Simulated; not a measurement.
## CeI4O12 — quadrupolar parameters

The cell is an entry of the Crystallography Open Database (COD) whose atoms were relaxed with PBE, the cell held.

Space group P4_2/n:1 (No. 86); a = 9.9000, c = 5.3200 Å.

| site | Wyckoff | site symmetry | x | y | z |
| --- | --- | --- | --- | --- | --- |
| Ce | 2b | -4.. | 0.0000 | 0.0000 | 0.5000 |
| I | 8g | 1 | 0.2764 | 0.9967 | 0.0344 |
| O11 | 8g | 1 | 0.1956 | 0.9119 | 0.3032 |
| O19 | 8g | 1 | 0.1527 | 0.9228 | 0.8079 |
| O27 | 8g | 1 | 0.4124 | 0.8761 | 0.9893 |

One atom of each set is listed.

The numbers come from a DFT calculation (PBE, plane waves and PAW, scalar-relativistic, 420 eV cutoff, Γ-centred 2×2×4 k-points, Fermi–Dirac smearing 0.02 eV).

Conventions: |V_zz| ≥ |V_yy| ≥ |V_xx|, η = (V_xx − V_yy)/V_zz, C_Q = eQV_zz/h.

¹²⁷I: I = 5/2, Q = -688.2 mb; O-17: I = 5/2, Q = -25.58 mb. Nuclear quadrupole moments: year-2017 set (Pyykkö).

(1) What field gradients does the calculation give at each kind of site?

Results:

(1) 

```tsv
site	atoms	first shell	V_zz (10²¹ V/m²)	η	C_Q (MHz)
Ce	2	8 O at 2.36–2.37 Å	-5.17	0.00	–
I	8	3 O at 1.82–1.87 Å	-50.6	0.28	842
O11	8	1 I at 1.84 Å; also 1 Ce at 2.37 Å	14.54	0.18	-9.00
O19	8	1 I at 1.87 Å; also 1 Ce at 2.36 Å	13.56	0.18	-8.39
O27	8	1 I at 1.82 Å	13.69	0.47	-8.47
```

An axis of threefold or higher order runs through Ce, so V_zz lies along it and η is zero. At O11, O19 and O27 V_zz points along its bond to I (within 6°) in each case. At I V_zz stands upright on the plane through its three neighbours (within 7°).

Ce has no stable isotope with a ground-state quadrupole moment in the table, so no C_Q is given.

Without spin–orbit coupling the gradients at and beside Ce and I can be off by some per cent, at some sites by more. The database positions were far from equilibrium, so the relaxed structure may not be the compound's real one.

The relaxation (8 steps) took 12 min of wall time (12 min of CPU time) and 1.4 GiB at its peak, on 1 thread of Arm Neoverse V2 (aarch64; 8 cores open to the job, memory cap 3.0 GiB, no GPU), a shared host with a load of 0.6 a core.
